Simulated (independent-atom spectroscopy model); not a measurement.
## Photoelectron survey of YCuS₂

Material: YCuS₂, density 4.27 g/cm³ (from a cell in the Crystallography Open Database). Peak areas are calculated for a homogeneous solid (computed cross sections, dipole angular factors, TPP-2M paths, tabulated binding energies of the elements, no chemical shifts). The TPP-2M gap parameter is set to 0, which shortens the paths if the solid is an insulator. At this photon energy non-dipole terms are ignored and TPP-2M is extrapolated. Listed are full shells bound by more than 14 eV, with kinetic energy above 150 eV and area above 1 % of the strongest (a doublet is listed only if both partners pass the cuts on binding and kinetic energy, and then whole if its stronger partner passes 1 %); Auger lines and the 2s levels of N, O and F are left out, and shallow levels are bands in real solids.

Conditions: photon energy 5414.7 eV, 90° between source and analyser.

```
binding energy (eV)  assignment  relative intensity
               23.1     Y 4p3/2                 1.8
               24.4     Y 4p1/2                 1.0
               43.8        Y 4s                 2.1
               75.1    Cu 3p3/2                 3.1
               77.3    Cu 3p1/2                 1.7
              122.5       Cu 3s                 5.3
              155.8     Y 3d5/2                 2.3
              157.7     Y 3d3/2                 1.7
              162.5     S 2p3/2                 1.7
              163.6     S 2p1/2                0.89
              230.9        S 2s                10.1
              298.8     Y 3p3/2                14.0
              310.6     Y 3p1/2                 7.6
              392.0        Y 3s                13.1
              932.7    Cu 2p3/2                22.3
              952.3    Cu 2p1/2                11.9
             1096.7       Cu 2s                30.7
             2080.0     Y 2p3/2                72.9
             2156.0     Y 2p1/2                39.1
             2373.0        Y 2s                48.6
             2472.0        S 1s               100.0
```

Problem. How do the shares of the listed intensity compare with the atomic fractions?

Solution. Y: 52.1 % of the intensity, 25.0 % of the atoms; S: 28.8 % of the intensity, 50.0 % of the atoms; Cu: 19.1 % of the intensity, 25.0 % of the atoms. Subshell cross sections and mean free paths differ from peak to peak.
